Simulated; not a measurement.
# RbCdF3: enthalpy against pressure

RbCdF3, Pm-3m, a = 4.493 Å. The structure is a Materials Project entry; whether it is the stable form wasn't checked. The program: PBE, PAW, 420 eV, Γ-centred 6×6×6 mesh on 5 atoms, Gaussian smearing 0.02 eV; no spin polarisation. Cell and atoms are relaxed at each pressure, and no other structure is tried, so the rows at high pressure may lie past a change of phase. y is the enthalpy over the state at zero pressure; there V0 = 18.139 Å³/atom. The pressures are the targets, met within 0.08 GPa.

| P (GPa) | y (eV/atom) |
| --- | --- |
| -1.0 | -0.1144 |
| 0.0 | 0.0000 |
| 1.0 | 0.1123 |
| 4.0 | 0.4384 |
| 12.0 | 1.2497 |
| 25.0 | 2.4498 |
| 50.0 | ? |
| 90.0 | 7.4377 |

Task: Fit y = c1 P + c2 P² + c3 P³ to the other rows, say what c1 and c2 mean, and predict the missing value.

Result: Least squares on the rows shown. y = 0.11124 P − 0.00061288 P² + 3.2790×10⁻⁶ P³. Since dH/dP = V, c1 is V0: 0.11124 eV/GPa × 160.2 = 17.821 Å³ against 18.139; c2 = −V0/(2B0) gives B0 = 91 GPa, where a Birch–Murnaghan fit to the volumes of the same runs (not shown) gives 54 GPa: a cubic over this range folds the higher terms into c2. Above P = −c2/(3 c3) = 62 GPa the cubic's slope, the volume, would rise with pressure, so the form fails there. At P = 50.0 the fit asked for gives 4.4397 eV/atom. The run gave 4.5150 eV/atom, so the fit is 0.0753 eV/atom too low, 1 % of the span of the series, against an rms of 0.0021 eV/atom on the fitted rows. With a term in P⁴ added, a fit to the same known rows predicts 4.6167 eV/atom, which misses by about as much or more on the other side: the known rows don't fix the higher terms.

Symmetry holds off the tilts and polar distortions that many cubic perovskites undergo.

Cost: 16 of the runs behind this (inputs of 5 atoms) took 8.1 to 23 s of wall time each (median 13 s), on one thread of AMD EPYC 7R43 (Zen 3) or Arm Neoverse V1. Of these: PBE cell relaxation, 19 s. Launch command: `dft run input.yaml --threads 1 --pin off --max-ram 2560MiB --backend cpu --events-out ev --progress --plain --runs-dir out`. The hosts were shared with other jobs. The program was a development build.
